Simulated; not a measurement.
# Ti on an Al site in AlAs

Level of theory: DFT PBE, scalar-relativistic, plane waves, PAW. Settings: 420 eV cutoff, 2×2×2 k-mesh, shifted by half a step, Gaussian smearing of 0.01 eV, collinear spin.

Host crystal, relaxed:

```
CELL_PARAMETERS angstrom
0.00000 2.86396 2.86396
2.86396 0.00000 2.86396
2.86396 2.86396 0.00000
ATOMIC_POSITIONS crystal
Al 0.00000 0.00000 0.00000
As 0.75000 0.75000 0.75000
```

Supercell of 32 atoms, rows in host cell vectors: 1 -3 1; 1 1 -3; 1 1 1. Atoms relax at the host's cell, keeping the symmetry that the supercell leaves at the site. The cell is small, so energies carry finite-size errors of tenths of an eV. The host's Kohn–Sham gap is 1.50 eV. Atoms are taken from and returned to the elements' standard states. Charged cells are corrected for image charges with the computed static dielectric tensor (mean 11.6) and aligned with the host's potential at far atoms (alignment terms reach 0.18 eV; the program doubts the alignment in some charges, where it is up to 0.18 eV). No band-filling term is added, and the Fermi level counts from the host's valence band top.

Starting moments were lost in some runs.

Defect: Ti on an Al site set at (0.000, 0.000, 0.000) of the host cell. Before relaxation its nearest neighbours are 4 As at 2.48 Å.

```json
{"charge": "+1", "E_f at the valence band top (eV)": "0.31", "over the neutral state (eV)": "-0.70", "moment (μB)": "0.00", "largest move (Å)": "0.03", "atoms near the site": "4 As at 2.49 Å"}
{"charge": "0", "E_f at the valence band top (eV)": "1.01", "over the neutral state (eV)": "0.00", "moment (μB)": "1.00", "largest move (Å)": "0.05", "atoms near the site": "4 As at 2.52 Å"}
{"charge": "-1", "E_f at the valence band top (eV)": "2.43", "over the neutral state (eV)": "1.43", "moment (μB)": "2.00", "largest move (Å)": "0.06", "atoms near the site": "4 As at 2.54 Å"}
```

Among the charges computed the stable one is +1 at the valence band top, changing to 0 at 0.70 eV, changing to -1 at 1.43 eV. In charge 0 the cell has partly filled bands: a level of the defect may be part filled, the carrier may sit in the host's bands, or levels may cross between the k points, so transitions that involve it are doubtful. Without the alignment that the program doubts, the level (0/-1) would lie at 1.61 eV, outside the gap, so these runs don't decide whether the defect changes charge there.

Cost: 7 of the runs behind this took 1.9 to 95 s of wall time each (median 16 s), on 1 to 4 threads of Arm Neoverse V1 or Arm Neoverse V2 (where recorded). Of these: PBE single point, 13 s on 4 threads; PBE relaxation (3 runs), 76 to 95 s each on 4 threads. Launch command of the longest: `dft run input.yaml --threads 4 --pin off --max-ram 6144MiB --backend cpu --events-out ev --progress --plain --runs-dir out`. Each time covers all that its run computed. Some machines were shared with other jobs. The program was a development build.
